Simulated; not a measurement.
The calculation used DFT PBE, scalar-relativistic, plane waves, PAW. Settings: cutoff 420 eV, Γ-centred meshes spaced at most about 0.3 Å⁻¹, and about 0.25 Å⁻¹ or finer for metals (2π included), Gaussian smearing. Collinear spin in cells that started with moments and kept them past the coarse steps, no spin elsewhere.

Temperature and zero-point effects are left out.

Two forms of VS were relaxed alike.

A. (no spin)

```cif
data_structure
_symmetry_space_group_name_H-M 'Pnma'
_symmetry_Int_Tables_number 62
_cell_length_a 5.8355
_cell_length_b 3.2077
_cell_length_c 5.7959
_cell_angle_alpha 90.000
_cell_angle_beta 90.000
_cell_angle_gamma 90.000
_cell_volume 108.49
loop_
_atom_site_label
_atom_site_type_symbol
_atom_site_symmetry_multiplicity
_atom_site_Wyckoff_symbol
_atom_site_fract_x
_atom_site_fract_y
_atom_site_fract_z
_atom_site_occupancy
V1 V 4 c 0.01152 0.25000 0.80437 1
S1 S 4 c 0.21797 0.25000 0.42369 1
```

B. (site moments under 0.1 μB)

```cif
data_structure
_symmetry_space_group_name_H-M 'P6_3/mmc'
_symmetry_Int_Tables_number 194
_cell_length_a 3.1694
_cell_length_b 3.1694
_cell_length_c 6.1161
_cell_angle_alpha 90.000
_cell_angle_beta 90.000
_cell_angle_gamma 120.000
_cell_volume 53.21
loop_
_atom_site_label
_atom_site_type_symbol
_atom_site_symmetry_multiplicity
_atom_site_Wyckoff_symbol
_atom_site_fract_x
_atom_site_fract_y
_atom_site_fract_z
_atom_site_occupancy
V1 V 2 a 0.00000 0.00000 0.00000 1
S1 S 2 c 0.33333 0.66667 0.25000 1
```

Task: Which is lower in energy, and by how much?

Result: A is lower, by 16 meV/atom. A has the MnP type, space group Pnma (No. 62), 13.6 Å³/atom and no gap on its mesh; B has space group P6_3/mmc (No. 194), 13.3 Å³/atom and no gap. In A, around V lie 6 S at 2.33–2.51 Å and 2 V at 2.78 Å; around S lie 6 V at 2.33–2.51 Å. In B, V is surrounded by 6 S at 2.38 Å; S is surrounded by 6 V at 2.38 Å. Origin: A is a cell as deposited in COD, relaxed; B is a cell as deposited in COD, relaxed.

No Hubbard U is applied to the 3d shell of V. Trial moments died out on the coarse mesh in Pnma; another magnetic start might hold.

The MnP-type form of VS is favoured by a modest 16 meV/atom, in keeping with its known role as the low-temperature structure and that of the NiAs type as the high-temperature one. The distortion draws vanadium atoms into zigzag chains with V–V contacts of 2.78 Å, against 3.1694 Å between neighbours in the basal plane of the hexagonal cell. Formally divalent vanadium has partly filled t2g-derived states that can overlap directly between metal sites, so the gain probably comes from strengthened V–V bonding, which outweighs the cost of spreading the V–S distances from a uniform 2.38 Å to 2.33–2.51 Å. Both forms remain metallic, so the distortion does not rely on opening a full gap.

Denser packing is not the driving force, since the favoured form has the slightly larger volume; this suggests that compression would work towards the hexagonal structure. The energy difference alone doesn't show whether that structure is a local minimum or a saddle point that distorts without a barrier.

Wall time of the runs, where recorded: PBE single point (8 atoms), 28 s; PBE cell relaxation (2 runs, 4 to 8 atoms), 2.5 to 3.2 min each. They ran on one thread of Intel Xeon 6975P-C (Granite Rapids). Launch command: `dft run input.yaml --threads 1 --pin off --max-ram 2560MiB --backend cpu --events-out ev --progress --plain --runs-dir out`. Each time covers all that its run computed. The hosts were shared with other jobs. The program was a development build.
